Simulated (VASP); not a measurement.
Write the native input for VASP 6.6.1 that does the following.

```
Task                   : single point
Functional             : PBE
Potentials or basis    : VASP PAW PBE potentials, release 64 (Mg, B)
Cutoff                 : 520 eV
k mesh                 : 6 × 6 × 6
Occupations            : gaussian, width 0.1 eV
Spin                   : no spin polarisation
Dipole correction      : no
Further INCAR settings : ALGO = Normal; EDIFF = 1e-07; NBANDS = 14
```

The structure of MgB3 lies in POSCAR:

```
MgB3
1.0
    3.6689307450      0.0000000000      0.0000000000
    0.0000000000      3.6689307450      0.0000000000
    0.0000000000      0.0000000000      3.6689307450
Mg B
1 3
Direct
    0.0000000000      0.0000000000      0.0000000000
    0.5000000000      0.5000000000      0.0000000000
    0.5000000000      0.0000000000      0.5000000000
    0.0000000000      0.5000000000      0.5000000000
```

The cell comes from a database or a generator and needn't be the stable form of this composition.

The cell isn't the ideal one: Ga replaced by B, lengths x 0.865, strained and moved within the space group.

One way to write it, as run:

INCAR

```
SYSTEM = MgB3
PREC = Accurate
ENCUT = 520
EDIFF = 1E-7
ISMEAR = 0
SIGMA = 0.1
LREAL = .False.
LASPH = .True.
NELM = 100
ALGO = Normal
ISIF = 2
LWAVE = .False.
LCHARG = .True.
GGA = PE
LELF = .True.
LVHAR = .True.
NBANDS = 14
```

KPOINTS

```
Automatic mesh
0
Gamma
  6 6 6
  0 0 0
```

Potentials or basis: VASP PAW PBE potentials, release 64 (Mg, B).

Run with:

```sh
$ cat potpaw_PBE.64/Mg/POTCAR potpaw_PBE.64/B/POTCAR > POTCAR
$ mpirun -np 1 vasp_std > vasp.out
```

Results of the run:

```yaml
Pressure: -23.2 GPa
Band_gap_on_the_k_mesh: none (metal or under the smearing width)
```

Caveat: so large a pressure means that the cell lies far from this level's equilibrium, or that cutoff or potentials fall short.

Wall time 8.5 s on 1 thread of Intel(R) Xeon(R) Platinum 8375C CPU @ 2.90GHz (Ice Lake), on a shared host, peak memory 0.16 GiB.
